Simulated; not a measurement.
## AgBr: equation of state with BLYP

The system is AgBr.

```
Ag Br
1.0
     0.00000    2.87015    2.87015
     2.87015    0.00000    2.87015
     2.87015    2.87015    0.00000
Ag Br
1 1
Direct
  0.00000 0.00000 0.00000
  0.50000 0.50000 0.50000
```

* Program: an electronic-structure code
* Task: equation of state
* Functional: BLYP
* Potentials or basis: built-in PAW
* Cutoff: 420 eV
* Density cutoff: 1680 eV
* k mesh: 8 × 8 × 8
* Occupations: fermi-dirac, width 0.05 eV
* Spin: no spin polarisation

```json
{"Equilibrium volume": "27.12 Å³/atom (rough: see the caveat)", "Bulk modulus": "31 GPa (rough)"}
```

Energy against volume, from the lowest point:
```csv
volume (Å³/atom),energy (meV/atom)
22.225,111.96
22.698,83.53
23.171,59.60
23.644,39.68
24.116,23.35
24.589,10.24
25.062,0.00
```

All runs of the series together: 6.8 s on 2 threads of Arm Neoverse V1 (shared host).

Caveat: the potentials were made for another functional, which shifts forces and pressure; the minimum lies near or beyond the end of the volumes run.
